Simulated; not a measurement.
A crystal relaxed with r2SCAN in a PAW code has space group Immm (No. 71) and a = 3.779 Å, b = 4.871 Å, c = 5.330 Å.

| atom | site | x | y | z |
| --- | --- | --- | --- | --- |
| Ca | 2a | 0.0000 | 0.0000 | 0.0000 |
| Xx | 4h | 0.0000 | 0.8718 | 0.5000 |

The r2SCAN gap is indirect, 2.75 eV (k = (0.266, -0.271, 0.271) to Γ), below the direct gap of 2.98 eV at Γ. The HSE06 gap is direct at Γ: 3.78 eV. PBE gives an indirect gap of 2.38 eV, from Γ–Y₀ (0.60 of the way from Γ) to Γ; the least direct gap is 2.69 eV at Γ. Meshes: r2SCAN 8×8×8, HSE06 6×6×6, PBE 8×8×8. r2SCAN's ε∞ is 3.3, 4.2 and 3.5 along x, y and z.

Task: Which element is Xx?
A. Ge
B. Pb
C. Sn
D. C

Result: D. Xx is C: CaC2 (Immm) from a database of computed structures. Ca is surrounded by 8 C at 2.62–2.74 Å; C is surrounded by 1 C at 1.25 Å and 4 Ca at 2.62–2.74 Å.

The values are computed, spin-unpolarised, and not measurements.

Where an edge lies off the special points, it is a point of the mesh or the k point where a search put PBE's edge or least direct gap, reused for the other functionals, whose own edges may lie a little apart; PBE's own value is read along its path and can be a few hundredths of an eV high.

Coordinates of k points refer to the reciprocal vectors of the primitive cell of the runs.

The meshes of the hybrids are coarse, so their gaps aren't converged to the digits shown.

Time and hardware: 8 timed runs behind this (inputs of 3 atoms) took 2 s to 1.7 min of wall time each (median 10 s), on 2 threads of Arm Neoverse V2. For example: PBE band structure, 2.3 s; r2SCAN single point, 4.5 s; PBE relaxation, 6.2 s; r2SCAN relaxation, 14 s; HSE06 single point, 56 s. This isn't a like-for-like benchmark. The hosts were shared, and the program was a development build.
